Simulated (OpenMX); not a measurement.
# CdS (Greenockite) (P6_3mc) in OpenMX: band structure with PBE

Aim: the band structure of CdS (Greenockite) with PBE.

All numbers are computed with OpenMX 3.8.5; they aren't measurements. Logs are shortened: lines on timing, memory, paths and dates and some standing lists are left out, and cuts for length are marked.

**What was measured.**

From “Isotope dependence of band-gap energy”, 2008, arxiv:0807.2152, for a bulk crystal of CdS: band gap 2.5809 ± 0.0002 eV.

How close the calculation comes is told below.

### 1 The crystal as given

The structure is hexagonal, space group P6_3mc (No. 186). The conventional cell has a = 4.150 Å, b = 4.150 Å, c = 6.737 Å, α = 90.00°, β = 90.00°, γ = 120.00°. Cd (site symmetry 3m) is surrounded by 4 S at 2.53 to 2.54 Å. S (site symmetry 3m) is surrounded by 4 Cd at 2.53 to 2.54 Å.

### 2 Band structure, PBE

CdS.dat

```
System.CurrrentDirectory             ./
System.Name                          CdS
DATA.PATH                            ./DFT_DATA13
level.of.stdout                      1
level.of.fileout                     0
Species.Number                       2
<Definition.of.Atomic.Species
  Cd  Cd7.0-s3p2d2f1         Cd_PBE13
  S   S7.0-s3p2d2f1          S_PBE13
Definition.of.Atomic.Species>

Atoms.Number                         4
Atoms.SpeciesAndCoordinates.Unit     FRAC
<Atoms.SpeciesAndCoordinates
    1  Cd    0.6666666667    0.3333333333    0.5000000000   6.000  6.000
    2  Cd    0.3333333333    0.6666666667    0.0000000000   6.000  6.000
    3  S     0.6666666667    0.3333333333    0.8750000000   3.000  3.000
    4  S     0.3333333333    0.6666666667    0.3750000000   3.000  3.000
Atoms.SpeciesAndCoordinates>

Atoms.UnitVectors.Unit               Ang
<Atoms.UnitVectors
     4.1500000000    0.0000000000    0.0000000000
    -2.0750000000    3.5940054257    0.0000000000
     0.0000000000    0.0000000000    6.7370000000
Atoms.UnitVectors>

scf.XcType                           GGA-PBE
scf.SpinPolarization                 off
scf.ElectronicTemperature            580.226
scf.energycutoff                     500.0
scf.maxIter                          100
scf.EigenvalueSolver                 band
scf.Kgrid                            7 7 5
scf.Mixing.Type                      rmm-diisk
scf.Init.Mixing.Weight               0.05
scf.Min.Mixing.Weight                0.001
scf.Max.Mixing.Weight                0.3
scf.Mixing.History                   25
scf.Mixing.StartPulay                8
scf.criterion                        1.0e-8
scf.stress.tensor                    on
MD.Type                              nomd
Band.dispersion                      on
Band.Nkpath                          9
<Band.kpath
   17   0.000000  0.000000  0.000000    0.500000  0.000000  0.000000  G M
   10   0.500000  0.000000  0.000000    0.333333  0.333333  0.000000  M K
   20   0.333333  0.333333  0.000000    0.000000  0.000000  0.000000  K G
    9   0.000000  0.000000  0.000000    0.000000  0.000000  0.500000  G A
   17   0.000000  0.000000  0.500000    0.500000  0.000000  0.500000  A L
   10   0.500000  0.000000  0.500000    0.333333  0.333333  0.500000  L H
   20   0.333333  0.333333  0.500000    0.000000  0.000000  0.500000  H A
    9   0.500000  0.000000  0.500000    0.500000  0.000000  0.000000  L M
    9   0.333333  0.333333  0.000000    0.333333  0.333333  0.500000  K H
Band.kpath>
```

Potentials or basis: OpenMX 2013 PBE set, Cd7.0-s3p2d2f1, S7.0-s3p2d2f1, grid cutoff 500 Ry.

Launch:

```console
> openmx CdS.dat -nt 1 > CdS.std
```

CdS.out:

```text
Required cutoff energy (Ryd) for 3D-grids = 500.0000
      Used cutoff energy (Ryd) for 3D-grids = 492.9775, 492.9775, 493.2351
  Num. of grids of a-, b-, and c-axes = 48, 48, 90

  Num.Grid1.    48
  Num.Grid2.    48
  Num.Grid3.    90

  Cell_Volume =    678.093965930882 (Bohr^3)
  GridVol     =      0.003270129080 (Bohr^3)
  Cell vectors (bohr) of the grid cell (gtv)
    gtv_a =  0.163382559429,  0.000000000000,  0.000000000000
    gtv_b = -0.081691279715,  0.141493447001,  0.000000000000
    gtv_c =  0.000000000000,  0.000000000000,  0.141456488723
    |gtv_a| =  0.163382559429
    |gtv_b| =  0.163382559429
    |gtv_c| =  0.141456488723

***********************************************************

***********************************************************
                  SCF history at MD= 1
***********************************************************

   SCF=   1  NormRD=  1.000000000000  Uele= -14.775083432917
   SCF=   2  NormRD=  1.545241764540  Uele= -14.829661913901
   SCF=   3  NormRD=  1.505692536255  Uele= -14.840662072217
   SCF=   4  NormRD=  0.788054361299  Uele= -15.056525482829
   SCF=   5  NormRD=  0.479405394626  Uele= -15.147115408143
   SCF=   6  NormRD=  0.328630191594  Uele= -15.184566563462
   SCF=   7  NormRD=  0.235608103838  Uele= -15.201294289666
   SCF=   8  NormRD=  0.170743123678  Uele= -15.209606582649
   SCF=   9  NormRD=  0.012547996751  Uele= -15.220283170715
   SCF=  10  NormRD=  0.002865767593  Uele= -15.223339656745
   SCF=  11  NormRD=  0.001024577253  Uele= -15.221120838269
   SCF=  12  NormRD=  0.000069603734  Uele= -15.221345487407
   SCF=  13  NormRD=  0.000008709078  Uele= -15.221332933749
   SCF=  14  NormRD=  0.000003408257  Uele= -15.221330898574
   SCF=  15  NormRD=  0.000000711067  Uele= -15.221330906120

***********************************************************
        Total energy (Hartree) at MD = 1
***********************************************************

  Uele.        -15.221330906120

  Ukin.         86.260024696444
  UH0.       -1208.274591766502
  UH1.           0.030072504608
  Una.         -71.558002039941
  Unl.          -2.781509746913
  Uxc0.        -18.051962500398
  Uxc1.        -18.051962500398
  Ucore.      1104.671563685945
  Uhub.          0.000000000000
  Ucs.           0.000000000000
  Uzs.           0.000000000000
  Uzo.           0.000000000000
  Uef.           0.000000000000
  UvdW           0.000000000000
  Utot.       -127.756367667155

  Note:
[... 19 lines left out ...]
  (see also PRB 72, 045121(2005) for the energy contributions)

  Chemical potential (Hartree)      -0.176229134668

***********************************************************
           Eigenvalues (Hartree) of SCF KS-eq.
***********************************************************

   Chemical Potential (Hatree) =  -0.17622913466766
   Number of States            =  36.00000000000001
   Eigenvalues
              Up-spin           Down-spin

   kloop=0
   k1=  -0.42857 k2=  -0.42857 k3=  -0.40000

    1   -0.63523309632817  -0.63523309632817
    2   -0.63410836759907  -0.63410836759907
    3   -0.47704377040904  -0.47704377040904
    4   -0.47549420860994  -0.47549420860994
    5   -0.47543306420396  -0.47543306420396
    6   -0.47300526352650  -0.47300526352650
[... 16 lines left out ...]
   23    0.04898493158359   0.04898493158359
   24    0.07897881206019   0.07897881206019
   [... 80 higher levels ...]

   kloop=1
   k1=  -0.42857 k2=  -0.42857 k3=  -0.20000

    1   -0.63639499236724  -0.63639499236724
    2   -0.63342786000245  -0.63342786000245
    3   -0.47802401480732  -0.47802401480732
    4   -0.47690268733580  -0.47690268733580
    5   -0.47272837591199  -0.47272837591199
    6   -0.47122988186404  -0.47122988186404
[... 16 lines left out ...]
   23    0.04824226532742   0.04824226532742
   24    0.09613412560492   0.09613412560492
   [... 80 higher levels ...]

   [... 120 further k-points ...]

   kloop=122
   k1=   0.00000 k2=  -0.00000 k3=   0.00000

    1   -0.65206721457324  -0.65206721457324
    2   -0.63702430496645  -0.63702430496645
    3   -0.48213230602598  -0.48213230602598
    4   -0.48166717223918  -0.48166717223918
    5   -0.48130360744936  -0.48130360744936
    6   -0.47856588725766  -0.47856588725766
[... 16 lines left out ...]
   23    0.04849032638951   0.04849032638951
   24    0.07795113989492   0.07795113989492
   [... 80 higher levels ...]

***********************************************************
                   Mulliken populations
***********************************************************

  Total spin moment (muB)   0.000000000

                    Up spin      Down spin     Sum           Diff
      1   Cd      5.858059530  5.858059530  11.716119059   0.000000000
      2   Cd      5.858059530  5.858059530  11.716119059   0.000000000
      3    S      3.141940470  3.141940470   6.283880941   0.000000000
      4    S      3.141940470  3.141940470   6.283880941   0.000000000

 Sum of MulP: up   =    18.00000 down          =    18.00000
              total=    36.00000 ideal(neutral)=    36.00000

  Decomposed Mulliken populations

    1   Cd          Up spin      Down spin     Sum           Diff
            multiple
  s           0    0.430137510  0.430137510   0.860275019   0.000000000
   sum over m      0.430137510  0.430137510   0.860275019   0.000000000
  s           1    0.001314962  0.001314962   0.002629923   0.000000000
   sum over m      0.001314962  0.001314962   0.002629923   0.000000000
  s           2   -0.004652941 -0.004652941  -0.009305883   0.000000000
   sum over m     -0.004652941 -0.004652941  -0.009305883   0.000000000
   sum over m+mul  0.426799530  0.426799530   0.853599060   0.000000000
  px          0    0.119969463  0.119969463   0.239938926   0.000000000
  py          0    0.120050802  0.120050802   0.240101605   0.000000000
  pz          0    0.118243985  0.118243985   0.236487969   0.000000000
   sum over m      0.358264250  0.358264250   0.716528500   0.000000000
  px          1   -0.005644790 -0.005644790  -0.011289580   0.000000000
  py          1   -0.005642352 -0.005642352  -0.011284704   0.000000000
  pz          1   -0.008295251 -0.008295251  -0.016590501   0.000000000
   sum over m     -0.019582392 -0.019582392  -0.039164785   0.000000000
   sum over m+mul  0.338681858  0.338681858   0.677363716   0.000000000
  d3z^2-r^2   0    0.991424406  0.991424406   1.982848813   0.000000000
  dx^2-y^2    0    0.992402237  0.992402237   1.984804473   0.000000000
  dxy         0    0.992443095  0.992443095   1.984886190   0.000000000
  dxz         0    0.992937311  0.992937311   1.985874622   0.000000000
  dyz         0    0.992934814  0.992934814   1.985869628   0.000000000
   sum over m      4.962141863  4.962141863   9.924283727   0.000000000
  d3z^2-r^2   1    0.020099379  0.020099379   0.040198758   0.000000000
  dx^2-y^2    1    0.017950440  0.017950440   0.035900880   0.000000000
  dxy         1    0.018028502  0.018028502   0.036057003   0.000000000
  dxz         1    0.016221214  0.016221214   0.032442428   0.000000000
  dyz         1    0.016231430  0.016231430   0.032462860   0.000000000
   sum over m      0.088530965  0.088530965   0.177061930   0.000000000
   sum over m+mul  5.050672828  5.050672828  10.101345657   0.000000000
  f5z^2-3r^2  0    0.002631010  0.002631010   0.005262019   0.000000000
  f5xz^2-xr^2 0    0.006398426  0.006398426   0.012796853   0.000000000
  f5yz^2-yr^2 0    0.006401846  0.006401846   0.012803692   0.000000000
  fzx^2-zy^2  0    0.006749198  0.006749198   0.013498396   0.000000000
  fxyz        0    0.006751941  0.006751941   0.013503883   0.000000000
  fx^3-3*xy^2 0    0.007404297  0.007404297   0.014808594   0.000000000
  f3yx^2-y^3  0    0.005568595  0.005568595   0.011137190   0.000000000
   sum over m      0.041905313  0.041905313   0.083810627   0.000000000
   sum over m+mul  0.041905313  0.041905313   0.083810627   0.000000000

    2   Cd          Up spin      Down spin     Sum           Diff
            multiple
  s           0    0.430137510  0.430137510   0.860275019   0.000000000
   sum over m      0.430137510  0.430137510   0.860275019   0.000000000
  s           1    0.001314962  0.001314962   0.002629923   0.000000000
   sum over m      0.001314962  0.001314962   0.002629923   0.000000000
  s           2   -0.004652941 -0.004652941  -0.009305883   0.000000000
   sum over m     -0.004652941 -0.004652941  -0.009305883   0.000000000
   sum over m+mul  0.426799530  0.426799530   0.853599060   0.000000000
  px          0    0.119969463  0.119969463   0.239938926   0.000000000
  py          0    0.120050802  0.120050802   0.240101605   0.000000000
  pz          0    0.118243985  0.118243985   0.236487969   0.000000000
   sum over m      0.358264250  0.358264250   0.716528500   0.000000000
  px          1   -0.005644790 -0.005644790  -0.011289580   0.000000000
  py          1   -0.005642352 -0.005642352  -0.011284703   0.000000000
[... 67 lines left out ...]
    4    S          Up spin      Down spin     Sum           Diff
            multiple
  s           0    0.923822723  0.923822723   1.847645447   0.000000000
   sum over m      0.923822723  0.923822723   1.847645447   0.000000000
  s           1   -0.008089178 -0.008089178  -0.016178356   0.000000000
   sum over m     -0.008089178 -0.008089178  -0.016178356   0.000000000
  s           2    0.000041340  0.000041340   0.000082680   0.000000000
   sum over m      0.000041340  0.000041340   0.000082680   0.000000000
   sum over m+mul  0.915774886  0.915774886   1.831549771   0.000000000
  px          0    0.747799606  0.747799606   1.495599212   0.000000000
  py          0    0.747790186  0.747790186   1.495580372   0.000000000
  pz          0    0.747930195  0.747930195   1.495860391   0.000000000
   sum over m      2.243519987  2.243519987   4.487039975   0.000000000
  px          1   -0.009501476 -0.009501476  -0.019002951   0.000000000
  py          1   -0.009500993 -0.009500993  -0.019001986   0.000000000
  pz          1   -0.009005727 -0.009005727  -0.018011454   0.000000000
   sum over m     -0.028008195 -0.028008195  -0.056016390   0.000000000
   sum over m+mul  2.215511792  2.215511792   4.431023584   0.000000000
  d3z^2-r^2   0    0.010048530  0.010048530   0.020097060   0.000000000
  dx^2-y^2    0    0.008816404  0.008816404   0.017632808   0.000000000
  dxy         0    0.008818839  0.008818839   0.017637678   0.000000000
  dxz         0    0.008238012  0.008238012   0.016476023   0.000000000
  dyz         0    0.008242342  0.008242342   0.016484684   0.000000000
   sum over m      0.044164127  0.044164127   0.088328253   0.000000000
  d3z^2-r^2   1   -0.011394987 -0.011394987  -0.022789973   0.000000000
  dx^2-y^2    1   -0.007271768 -0.007271768  -0.014543537   0.000000000
  dxy         1   -0.007262535 -0.007262535  -0.014525070   0.000000000
  dxz         1   -0.004087710 -0.004087710  -0.008175420   0.000000000
  dyz         1   -0.004086867 -0.004086867  -0.008173734   0.000000000
   sum over m     -0.034103867 -0.034103867  -0.068207734   0.000000000
   sum over m+mul  0.010060260  0.010060260   0.020120520   0.000000000
  f5z^2-3r^2  0    0.002437639  0.002437639   0.004875278   0.000000000
  f5xz^2-xr^2 0   -0.001548521 -0.001548521  -0.003097041   0.000000000
  f5yz^2-yr^2 0   -0.001537729 -0.001537729  -0.003075459   0.000000000
  fzx^2-zy^2  0    0.000440232  0.000440232   0.000880463   0.000000000
  fxyz        0    0.000421998  0.000421998   0.000843996   0.000000000
  fx^3-3*xy^2 0   -0.002214395 -0.002214395  -0.004428790   0.000000000
  f3yx^2-y^3  0    0.002594310  0.002594310   0.005188619   0.000000000
   sum over m      0.000593533  0.000593533   0.001187066   0.000000000
   sum over m+mul  0.000593533  0.000593533   0.001187066   0.000000000

***********************************************************
       xyz-coordinates (Ang) and forces (Hartree/Bohr)
***********************************************************

<coordinates.forces
  4
    1    Cd     2.07500   1.19800   3.36850   0.000116761083 -0.000104279717 -0.001370044543
    2    Cd    -0.00000   2.39600   0.00000  -0.000116761281  0.000104279892 -0.001370044545
    3     S     2.07500   1.19800   5.89488   0.000154376670 -0.000125980430  0.001363873522
    4     S    -0.00000   2.39600   2.52637  -0.000154376473  0.000125980257  0.001363873523
coordinates.forces>

***********************************************************
       Fractional coordinates of the final structure
***********************************************************

     1     Cd     0.66666666670000   0.33333333330000   0.50000000000000
     2     Cd     0.33333333330000   0.66666666670000   0.00000000000000
     3      S     0.66666666670000   0.33333333330000   0.87500000000000
     4      S     0.33333333330000   0.66666666670000   0.37500000000000
```

Run time: 3.3 min. Hardware: 1 thread of Arm Neoverse V2, shared host; peak memory 1.4 GiB.

What came out:

* Free energy: -3476.4279 eV
* Pressure: 2.3 GPa
* Largest force: 0.071 eV/Å
* Band gap on the k mesh: 1.27 eV, direct
* Band gap along the path: 1.27 eV, direct
* Mulliken charges: Cd +0.28; S -0.28 e

Forces in eV/Å, atoms in the order of the input:
```
Cd   0.006 -0.005 -0.070
Cd  -0.006  0.005 -0.070
S    0.008 -0.006  0.070
S   -0.008  0.006  0.070
```

Levels at the corners of the path, in eV from the valence-band top:
| point | band 16 | band 17 | band 18 | band 19 | band 20 | band 21 |
| --- | --- | --- | --- | --- | --- | --- |
| Γ | -0.04 | 0.00 | 0.00 | 1.27 | 2.84 | 6.45 |
| M | -1.87 | -1.30 | -0.74 | 3.74 | 3.93 | 5.18 |
| K | -1.85 | -1.85 | -1.61 | 4.70 | 5.11 | 5.11 |
| Γ | -0.04 | 0.00 | 0.00 | 1.27 | 2.84 | 6.45 |
| A | -0.40 | -0.40 | -0.40 | 2.91 | 2.91 | 6.28 |
| L | -1.34 | -1.32 | -1.32 | 3.52 | 3.52 | 5.43 |
| H | -2.41 | -1.12 | -1.12 | 4.42 | 4.42 | 6.18 |
| A|L | -0.40 | -0.40 | -0.40 | 2.91 | 2.91 | 6.28 |
| M|K | -1.87 | -1.30 | -0.74 | 3.74 | 3.93 | 5.18 |
| H | -2.41 | -1.12 | -1.12 | 4.42 | 4.42 | 6.18 |

Caveat: Mulliken charges move with the basis; the basis of atomic orbitals isn't converged, which shifts pressures, moduli and gaps.

### 3 Against experiment

Step 2. Measured gap of CdS: 2.5809 eV (quoted in “Isotope dependence of band-gap energy”, 2008, arxiv:0807.2152). This calculation gives 1.27 eV (-1.32 eV). So large a miss can be the level of theory's own, or it may mean another phase, state or a wrong row. Spin-orbit coupling on Cd is left out. The value is that of PBE in an atomic basis (OpenMX 2013 PBE set, Cd7.0-s3p2d2f1, S7.0-s3p2d2f1, grid cutoff 500 Ry), whose error adds to the functional's,, without temperature or zero-point motion. Semilocal functionals fall short of measured gaps as a rule.
